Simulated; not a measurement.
# A bilayer of two VS₂ sheets: two sheets slid over each other

A grid of calculations on a bilayer of two VS₂ sheets (6 atoms in the cell), to see where the energy is lowest and how it rises around there.

Computed with an electronic-structure code (DFT PBE+D3(BJ), scalar-relativistic, plane waves, PAW, unless a step's input says otherwise).

8 further runs of the same task are left out: 8 set aside as unsound or not needed.

### 1 The system as given

The structure is trigonal, space group P-3m1 (No. 164). The conventional cell has a = 3.140 Å, b = 3.140 Å, c = 5.608 Å, α = 90.00°, β = 90.00°, γ = 120.00°. V (site symmetry -3m) has 6 S at 2.33 Å as nearest neighbours. Around S (site symmetry 3m) lie 3 V at 2.33 Å.

Coordinates:

```
CELL_PARAMETERS angstrom
3.13957 0.00000 0.00000
-1.56978 2.71895 0.00000
0.00000 0.00000 5.60797
ATOMIC_POSITIONS crystal
V 0.00000 0.00000 0.00000
S 0.66667 0.33333 0.73845
S 0.33333 0.66667 0.26155
```

It goes back to an entry of the Materials Project, which need not be the stable form.

It is the result of an earlier relaxation at this level (volume 15.96 Å³/atom; gap on the mesh: none (metal)).

### 2 The grid

Atoms count from 1 in the order of the input.

The upper layer of a bilayer is slid over the lower one; relaxed at each slide: nothing; the origin of the map has S4 above S3; the distance between the facing planes is held at 3.69 Å.

First coordinate, slide of the upper layer along the first cell vector, from S4 above S3: 6 values from 0.000 to 0.833, periodic. Second coordinate, slide of the upper layer along the second cell vector, from S4 above S3: 6 values from 0.000 to 0.833, periodic.

Nothing else is relaxed. Points are written as (first, second).

The two vectors of the plane (Å): (3.140, 0.000, 0.000); (-1.570, 2.720, 0.000).

Of the runs on the grid, 8 are shown in the steps below; the others differ only in the two coordinates.

### 3 Grid point (0/6, 0/6) of the map's two axes

A dipole layer in the vacuum cancels the field that periodic copies would set up if the slab's two faces differ.

input.yaml

```yaml
crystal:
  lattice:
    - [3.1403773853, 0.0, 0.0]
    - [-1.5701886926, 2.7196465931, 0.0]
    - [0.0, 0.0, 23.4064131224]
  atoms:
    - { symbol: S, position: [0.6666666667, 0.3333333333, 0.1922550019] }
    - { symbol: V, position: [0.0, 0.0, 0.2553404167] }
    - { symbol: S, position: [0.3333333333, 0.6666666667, 0.3184258315] }
    - { symbol: S, position: [0.3333333333, 0.6666666667, 0.4760749331] }
    - { symbol: V, position: [-0.3333333333, 0.3333333333, 0.5391603479] }
    - { symbol: S, position: [0.0, 1.0, 0.6022457627] }
basis:
  ecutwfc: 420
kpoints:
  mp_grid: { grid: [12, 12, 1] }
hamiltonian:
  xc: pbe
  dispersion: d3bj
scf:
  occupations: { method: gaussian, width: 0.1 }
output:
  forces: true
  eigenvalues: true
efield:
  axis: 3
  dipole_correction: true
  ramp_width: 0.04
```

Command:

```console
> dft run input.yaml --threads 1 --pin off --max-ram 3072MiB --backend cpu --events-out ev --progress --plain --runs-dir out
```

What it wrote (excerpt; [...] marks lines left out):

```text
Warning: RAYON_NUM_THREADS=1 ignored (pool sized by the plan → 1); use --threads N
[...]
Pseudopotentials: kind: paw
Pseudopotential: S, paw, valence charge 6, recommended cutoff 420 eV (normal), S.paw
Pseudopotential: V, paw, valence charge 13, recommended cutoff 420 eV (normal), V.paw
Functional definition: PBE
[...]
Crystal: 6 atoms, lattice volume = 199.908 Å³
Basis set: ecut = 420 eV, 3883 PW (Γ), exchange–correlation on 48×48×320 points (8 copies of the dense FFT grid, shifted against one another)
Bands: 31, of which v1, the nominal top of the filled ones, is band 25 counted from 1 (24 counted from 0)
Symmetry: 6 space group operations
k-points: 19 of 144 (time reversal used)
[...]
SCF converged after 7 iterations
Free energy (F): -9440.262275 eV
[...]
E sigma→0 (E₀):  -9440.252511 eV
Entropy (-TS):   -0.019529 eV (-3.255 meV/atom)
Fermi energy:    2.051204 eV
Dipole field:    D = -0.000101 V/Å  (p = -0.000111 e·Å, saw-weighted, corrected)
Work function:   Φ+ = 5.4977 eV   Φ− = 5.4953 eV
Levels:          The Fermi level and band energies are counted from a zero that moves with the ramp; work functions are not
[...]
--- Forces (eV/Å), atoms counted from 1 ---
  atom   1  S      0.00000000     0.00000000    -0.02144786
  atom   2  V      0.00000000    -0.00000000     0.11725152
  atom   3  S     -0.00000000     0.00000000     0.00274987
  atom   4  S      0.00000000    -0.00000000    -0.00276511
  atom   5  V     -0.00000000     0.00000000    -0.11722652
  atom   6  S     -0.00000000     0.00000000     0.02145306
[...]
--- Band table (eV; the first three rows and the last of 19) ---
[...]
```

It took 16 s on 1 thread of Arm Neoverse N1, shared host; peak memory 0.4 GiB.

From the log: work function 5.50 eV.

### 4 Grid point (0/6, 2/6) of the map's two axes

input.yaml, as its differences from that of step 3:

```diff
@@ -9,5 +9,5 @@
     - { symbol: S, position: [0.3333333333, 0.6666666667, 0.3184258315] }
-    - { symbol: S, position: [0.3333333333, 0.6666666667, 0.4760749331] }
-    - { symbol: V, position: [-0.3333333333, 0.3333333333, 0.5391603479] }
-    - { symbol: S, position: [0.0, 1.0, 0.6022457627] }
+    - { symbol: S, position: [0.3333333333, 1.0, 0.4760749331] }
+    - { symbol: V, position: [-0.3333333333, 0.6666666667, 0.5391603479] }
+    - { symbol: S, position: [0.0, 1.3333333333, 0.6022457627] }
 basis:
```

Command:

```console
> dft run input.yaml --threads 1 --pin off --max-ram 3072MiB --backend cpu --events-out ev --progress --plain --runs-dir out
```

What it wrote (excerpt; [...] marks lines left out):

```text
[...]
SCF converged after 7 iterations
Free energy (F): -9440.269306 eV
[...]
E sigma→0 (E₀):  -9440.259370 eV
Entropy (-TS):   -0.019871 eV (-3.312 meV/atom)
Fermi energy:    2.049307 eV
Dipole field:    D = -0.000102 V/Å  (p = -0.000113 e·Å, saw-weighted, corrected)
Work function:   Φ+ = 5.4945 eV   Φ− = 5.4921 eV
Levels:          The Fermi level and band energies are counted from a zero that moves with the ramp; work functions are not
[...]
--- Forces (eV/Å), atoms counted from 1 ---
  atom   1  S      0.00063531    -0.00048133    -0.01407602
  atom   2  V      0.00077586    -0.00157104     0.10387333
  atom   3  S      0.00287341    -0.00496875     0.03503112
  atom   4  S     -0.00287326     0.00496859    -0.03504381
  atom   5  V     -0.00077603     0.00157130    -0.10385160
  atom   6  S     -0.00063542     0.00048122     0.01408000
[...]
--- Band table (eV; the first three rows and the last of 74) ---
[...]
```

Wall time 58 s (1 thread of Arm Neoverse N1, shared host); peak memory 0.59 GiB.

Read from this run: work function 5.49 eV.

### 5 The run at (2/6, 4/6) of the map's two axes

input.yaml, as its differences from that of step 4:

```diff
@@ -9,5 +9,5 @@
     - { symbol: S, position: [0.3333333333, 0.6666666667, 0.3184258315] }
-    - { symbol: S, position: [0.3333333333, 1.0, 0.4760749331] }
-    - { symbol: V, position: [-0.3333333333, 0.6666666667, 0.5391603479] }
-    - { symbol: S, position: [0.0, 1.3333333333, 0.6022457627] }
+    - { symbol: S, position: [0.6666666667, 1.3333333333, 0.4760749331] }
+    - { symbol: V, position: [0.0, 1.0, 0.5391603479] }
+    - { symbol: S, position: [0.3333333333, 1.6666666667, 0.6022457627] }
 basis:
@@ -24,2 +24,6 @@
   eigenvalues: true
+  write_density: true
+  write_potential: true
+  elf: true
+  volumetric_format: npy
 efield:
```

Command:

```console
> dft run input.yaml --threads 1 --pin off --max-ram 3072MiB --backend cpu --events-out ev --progress --plain --runs-dir out
```

What it wrote:

```text
Warning: RAYON_NUM_THREADS=1 ignored (pool sized by the plan → 1); use --threads N
Engine: dft, aarch64-unknown-linux-gnu
[... 4 set-up lines as earlier in the session ...]
  parameter kappa = 0.804
  parameter beta = 0.06672455060314922
  exchange = pbe_x(kappa = kappa, mu = beta*pi^2/3)
  correlation = pbe_c(beta = beta)
Crystal: 6 atoms, lattice volume = 199.908 Å³
Basis set: ecut = 420 eV, 3883 PW (Γ), exchange–correlation on 48×48×320 points (8 copies of the dense FFT grid, shifted against one another)
Bands: 31, of which v1, the nominal top of the filled ones, is band 25 counted from 1 (24 counted from 0)
[... 1 set-up line as earlier in the session ...]
k-points: 19 of 144 (time reversal used)
Non-local potential: S, projectors of the file, l = 0: 2, l = 1: 2, l = 2: 2
Non-local potential: V, projectors of the file, l = 0: 3, l = 1: 2, l = 2: 3, l = 3: 1
PAW form: soft (Blöchl's): semilocal exchange-correlation on the pseudo side does not see the compensation charge
PAW one-centre angular grid: S, 110 points (default); XC on 64 Gauss nodes
PAW one-centre angular grid: V, 590 points (default); XC on 64 Gauss nodes
Initial density: superposition of atomic densities (neutral atoms: chi_scale 0, normalization atom), corrected by the library's trained network
Initial wavefunctions: pseudopotential atomic-orbital guess
Functional: x = pbe(κ = 0.804, μ = 0.2195149727645171), c = pbe(β = 0.06672455060314922)
SCF iter   1: F=—  HF=-9440.272064 eV  |F-HF|=—  |Δ(HF+E_count)|=         —  Δρ=3.59e-3  dr2=3.58e-2  ethr=1.77e-3  p=0.000 e·Å  D=6.64e-6 V/Å  ΔV_dip=-0.00 eV  dr2_dipole=2.29e-7  V_vac-E_F(+/−)=5.54/5.54 eV  ⟨swp⟩=8.2  Hψ=2865  notcnv=0
efield: sawtooth ramp at fractional position 0.8773 (placed from the atoms, in the widest stretch of the axis that holds none; the zero of the levels goes with the place), width 0.0400; the density the first Hamiltonian is built on has a dipole p = 0.000 e·Å; the dipole correction subtracts the counter field D = 6.64e-6 V/Å, which shifts the + side's vacuum level by -0.00 eV against the − side's; the planar-averaged density in the ramp window peaks in size at 7.1e-5 e/Å³
preconditioner: auto → LDOS  [metal: Δε(μ)=0.031 eV  Ē_g=6.664 eV  σ=0.100 eV  W_gap=0.17  n_scr=16 (ndim 8)  ℏωp=15.3 eV  f_vac=0.455  D(μ)=4.00/eV (n_scr^D=14)  β→1.0]
SCF iter   2: F=—  HF=-9440.275623 eV  |F-HF|=—  |Δ(HF+E_count)|=   3.56e-3  Δρ=2.67e-3  dr2=1.80e-2  ethr=7.16e-5  p=-0.000 e·Å  D=-6.76e-5 V/Å  ΔV_dip=0.00 eV  dr2_dipole=1.70e-7  V_vac-E_F(+/−)=5.53/5.53 eV  ⟨swp⟩=2.9  Hψ=1380  notcnv=0  defer=19
SCF iter   3: F=—  HF=-9440.273049 eV  |F-HF|=—  |Δ(HF+E_count)|=   2.57e-3  Δρ=1.20e-3  dr2=3.49e-3  ethr=3.60e-5  p=0.000 e·Å  D=3.60e-5 V/Å  ΔV_dip=-0.00 eV  dr2_dipole=6.04e-6  V_vac-E_F(+/−)=5.50/5.50 eV  ⟨swp⟩=2.2  Hψ=969  notcnv=0  defer=19
SCF iter   4: F=—  HF=-9440.272699 eV  |F-HF|=—  |Δ(HF+E_count)|=   3.50e-4  Δρ=2.74e-4  dr2=1.99e-4  ethr=6.98e-6  p=0.000 e·Å  D=2.22e-5 V/Å  ΔV_dip=-0.00 eV  dr2_dipole=1.05e-6  V_vac-E_F(+/−)=5.49/5.49 eV  ⟨swp⟩=2.3  Hψ=749  notcnv=0  defer=19
SCF iter   5: F=—  HF=-9440.272683 eV  |F-HF|=—  |Δ(HF+E_count)|=   1.56e-5  Δρ=6.44e-5  dr2=1.08e-5  ethr=3.97e-7  p=-0.000 e·Å  D=-5.25e-6 V/Å  ΔV_dip=0.00 eV  dr2_dipole=2.26e-7  V_vac-E_F(+/−)=5.49/5.49 eV  ⟨swp⟩=2.3  Hψ=897  notcnv=0  defer=19
SCF iter   6: F=—  HF=-9440.272679 eV  |F-HF|=—  |Δ(HF+E_count)|=   4.20e-6  Δρ=1.45e-5  dr2=5.34e-7  ethr=2.16e-8  p=0.000 e·Å  D=3.10e-6 V/Å  ΔV_dip=-0.00 eV  dr2_dipole=1.65e-8  V_vac-E_F(+/−)=5.49/5.49 eV  ⟨swp⟩=2.3  Hψ=996  notcnv=0  defer=19
SCF iter   7: F=-9440.272679 eV  HF=-9440.272679 eV  |F-HF|=3.95e-8  |Δ(HF+E_count)|=   1.90e-7  Δρ=3.54e-6  dr2=3.21e-8  ethr=2.00e-10  p=-0.000 e·Å  D=-2.32e-7 V/Å  ΔV_dip=0.00 eV  dr2_dipole=7.88e-9  V_vac-E_F(+/−)=5.49/5.49 eV  ⟨swp⟩=16.6  Hψ=5133  notcnv=0
SCF 1 converged in 7 iterations: F = -9440.272679 eV  dr2 = 3.21e-8
WARN: The output density's exchange-correlation potential varies sharply where the density is thin. Do not read a vacuum level from v_tot or v_xc, or from such a field of the output density. On a cell that repeats whose density bears no net charge and no dipole along the vacuum's axis use v_es (v_loc + v_h of the components); under efield.dipole_correction with no amplitude use v_es + v_field, which holds any external_charges[].barrier, or the levels of the report's work_function block, which leave it out; under a non-zero efield.amplitude the vacuum is tilted and has no level; on a cell that repeats and bears such a dipole with no correction it is tilted too, and efield.dipole_correction with no amplitude gives each side of its ramp a level where efield: is served; in a cell that repeats whose density bears a net charge (total_charge, or a fill off its count) it is curved and has none; of a slab under crystal.periodic whose density bears no net charge use v_es, which has a level on each side, short of where the two are joined; of another it falls or rises all the way out and has none; of a slab beside external_charges read slab_vacuum_level instead, which it has where they leave it neutral. The grid or the basis barely resolves most such structure, and the values can differ between equally converged runs; as a rule a tighter scf.convergence.dr2_threshold does not remove it. Where the density itself ripples (under the LDA too) a higher basis.ecutwfc lessens it. The files hold the spikes' plane waves up to the density's cutoff. Files: v_tot_of_output_density and the like, and their columns of v_z.tsv (output.write_potential); v_xc_of_output_density and the like, and their columns of v_comp_z.tsv (output.write_potential_components). Measured: with its Gaussian average of σ = 0.25 Å subtracted twice, the exchange-correlation potential is over 0.1 eV at 15 of the grid points where the equally averaged density (valence and model cores) is under 1e-3 e/Å³, and 0.341 eV at the most among them, at an averaged density of 1.1e-8 e/Å³. The input density's (outcome.potential() and, of a run that writes arrays, v_tot and v_xc) is over 0.1 eV, so measured, at 345 points of its own thin density, 0.172 eV at the most. See output.write_potential in the manual, Limitations
SCF converged after 7 iterations
Free energy (F): -9440.272679 eV
Harris-Foulkes:  -9440.272679 eV  (|F-HF|=3.95e-8)
Internal energy: -9440.252638 eV  (E = F + TS)
E sigma→0 (E₀):  -9440.262659 eV
Entropy (-TS):   -0.020042 eV (-3.340 meV/atom)
Fermi energy:    2.049120 eV
Dipole field:    D = -0.000120 V/Å  (p = -0.000132 e·Å, saw-weighted, corrected)
Work function:   Φ+ = 5.4932 eV   Φ− = 5.4904 eV
Levels:          The Fermi level and band energies are counted from a zero that moves with the ramp; work functions are not
--- Per-component energies (eV) ---
  E_band       = -802.179179
  E_kinetic    = 1101.454486
  E_local      = -28579.287336  (includes V_loc(G=0)·N_el)
  E_nonlocal   = 19.880192
  E_hartree    = 13875.053233
  E_xc         = -650.549158
  E_vxc        = -682.135674  (∫ρ·V_xc dr)
  E_paw        = -4624.732714  (= ΣΔE_a)
  E_vpaw       = -412.187564  (= ΣTr[D̂ρ^β])
  E_aug_tail   = 0.000527  (compensation charges beyond the density's cutoff)
  E_efield     = 0.000000  (sawtooth field / dipole correction)
  E_vefield    = 0.000000  (∫n·V_field dr)
  E_ewald      = 9419.936604
  E_disp       = -2.008472  (pairwise vdW)
  E_smearing   = -0.020042  (= −TS)
  E_closure    = 0.000000  (closes the sum)
  Σ components = -9440.272679   (vs F -9440.272679, Δ=0.00e0)
--- Forces (eV/Å), atoms counted from 1 ---
  atom   1  S      0.00000000    -0.00000000    -0.01246804
  atom   2  V      0.00000000    -0.00000000     0.10234611
  atom   3  S     -0.00000000     0.00000000     0.04804221
  atom   4  S      0.00000000     0.00000000    -0.04804895
  atom   5  V     -0.00000000     0.00000000    -0.10232519
  atom   6  S     -0.00000000     0.00000000     0.01246433
  max |Σ_I F_I| component: 1.05e-5 eV/Å
--- Band table (eV; the first three rows and the last of 19) ---
  k-point 0: bands = ["-62.6539", "-62.6539", "-36.4709", "-36.4709", "-36.4709", "-36.4709", "-36.4242", "-36.4242", "-12.5094", "-12.4726", "-11.3147", "-11.2542", "-3.6446", "-3.3780", "-0.6541", "-0.6541", "-0.6524", "-0.6524", "-0.4462", "0.1246", "1.9758", "1.9758", "1.9765", "1.9765", "2.0814", "2.3496", "2.6368", "2.6368", "2.6481", "2.6481", "5.5338"]
  k-point 1: bands = ["-62.6527", "-62.6527", "-36.4822", "-36.4822", "-36.4735", "-36.4735", "-36.4220", "-36.4220", "-12.4027", "-12.3661", "-11.2556", "-11.1968", "-3.5257", "-3.2612", "-1.1908", "-1.0601", "-0.6235", "-0.6211", "-0.0013", "0.4173", "1.3708", "1.3838", "1.6319", "1.6371", "2.0323", "2.1825", "2.8180", "2.9244", "2.9302", "2.9338", "5.1734"]
  k-point 2: bands = ["-62.6494", "-62.6494", "-36.5128", "-36.5128", "-36.4806", "-36.4806", "-36.4160", "-36.4160", "-12.0940", "-12.0582", "-11.0871", "-11.0334", "-3.1850", "-2.9286", "-1.8180", "-1.6931", "-0.5662", "-0.5620", "0.0311", "0.0732", "0.3903", "0.7149", "1.1670", "1.1758", "1.9177", "2.0158", "3.0095", "3.1737", "3.2197", "3.2319", "4.5960"]
  k-point 18: bands = ["-62.6336", "-62.6336", "-36.5861", "-36.5861", "-36.5861", "-36.5860", "-36.3876", "-36.3876", "-10.0487", "-10.0487", "-10.0318", "-10.0317", "-2.9024", "-2.9023", "-2.8778", "-2.8778", "-2.7750", "-2.7325", "-1.4285", "-1.3600", "-0.9206", "-0.9205", "-0.8742", "-0.8742", "3.0665", "3.0665", "3.0791", "3.0801", "3.1451", "3.1451", "4.8481"]
```

It took 23 s on 1 thread of Arm Neoverse N1, shared host; peak memory 0.41 GiB.

Read from this run: work function 5.49 eV.

Plane-averaged electrostatic potential energy of an electron across the slab, counted from the Fermi level:

z (Å), V (eV) and a bar:
```
     0.00       5.49 ##############################
     0.29       5.49 ##############################
     0.88       5.49 ##############################
     1.17       5.49 ##############################
     1.76       5.48 ##############################
     2.05       5.47 ##############################
     2.34       5.43 ##############################
     2.93       5.14 #############################
     3.22       4.59 ############################
     3.51       3.21 ##########################
     4.10      -5.55 #########
     4.39      -7.92 ####
     4.97      -7.28 #####
     5.27      -6.66 #######
     5.56      -8.71 ###
     6.14      -9.92 
     6.44      -8.40 ###
     7.02      -7.55 #####
     7.31      -8.40 ###
     7.61      -7.75 #####
     8.19       0.27 ####################
     8.48       3.47 ##########################
     9.07       5.11 #############################
     9.36       5.18 #############################
     9.66       4.97 #############################
    10.24       2.45 ########################
    10.53      -2.06 ###############
    10.83      -6.58 #######
    11.41      -8.26 ####
    11.70      -6.80 ######
    12.29      -9.25 ##
    12.58     -10.13 
    12.87      -9.63 #
    13.46      -6.52 #######
    13.75      -7.99 ####
    14.34      -7.22 ######
    14.63      -3.49 #############
    14.92       1.58 ######################
    15.51       4.89 #############################
    15.80       5.26 ##############################
    16.38       5.45 ##############################
    16.68       5.48 ##############################
    16.97       5.49 ##############################
    17.55       5.49 ##############################
    17.85       5.49 ##############################
    18.14       5.49 ##############################
    18.73       5.49 ##############################
    19.02       5.49 ##############################
    19.60       5.49 ##############################
    19.90       5.49 ##############################
```

Density in a lattice plane of the grid's cell (edges 3.14 and 23.41 Å, at 0.000 of the third edge), which holds V.

Values in e/Å³, 12 rows by 6 columns:
```
 0.00  0.00  0.00  0.00  0.00  0.00
 0.00  0.00  0.00  0.00  0.00  0.00
 0.00  0.00  0.00  0.00  0.00  0.00
 0.01  0.01  0.02  0.03  0.02  0.01
 0.34  0.32  0.43  0.53  0.43  0.32
 0.49  0.38  0.40  0.47  0.40  0.38
 0.01  0.02  0.03  0.04  0.03  0.02
 0.09  0.15  0.33  0.48  0.33  0.15
15.19  4.91  0.32  0.21  0.32  4.91
 0.06  0.10  0.23  0.33  0.23  0.10
 0.00  0.00  0.00  0.00  0.00  0.00
 0.00  0.00  0.00  0.00  0.00  0.00
```
Columns run along the first of these edges and rows up along the second, over one cell in 6 and 12 even steps from the bottom left corner. Atoms in the plane (fractional): V at (0.00, 0.26), V at (1.00, 0.54).

ELF in the same plane.

Ten even steps from ' ' (0.00) to '@' (0.79):
```
            
            
            
            
            
            
    ++%%++  
..==@@@@@@==
@@%%..==..%%
..::##@@##::
  ::%%@@%%::
            
  ..##@@##..
..::%%@@%%::
%%%%..--..%%
..==@@@@@@==
  ..**%%**..
            
            
            
```
Columns run along the first of these edges and rows up along the second, over one cell in 6 and 20 even steps from the bottom left corner. Atoms in the plane (fractional): V at (0.00, 0.26), V at (1.00, 0.54).

Both are smooth fields of the valence electrons: close to the nuclei they are not physical.

Maxima of ELF outside the ion cores: 0.95 beside S, off the lines to its neighbours, 0.9 Å from S; 0.86 on the S–V line, 0.8 Å from S.

(Continued in part 2 of 3.)
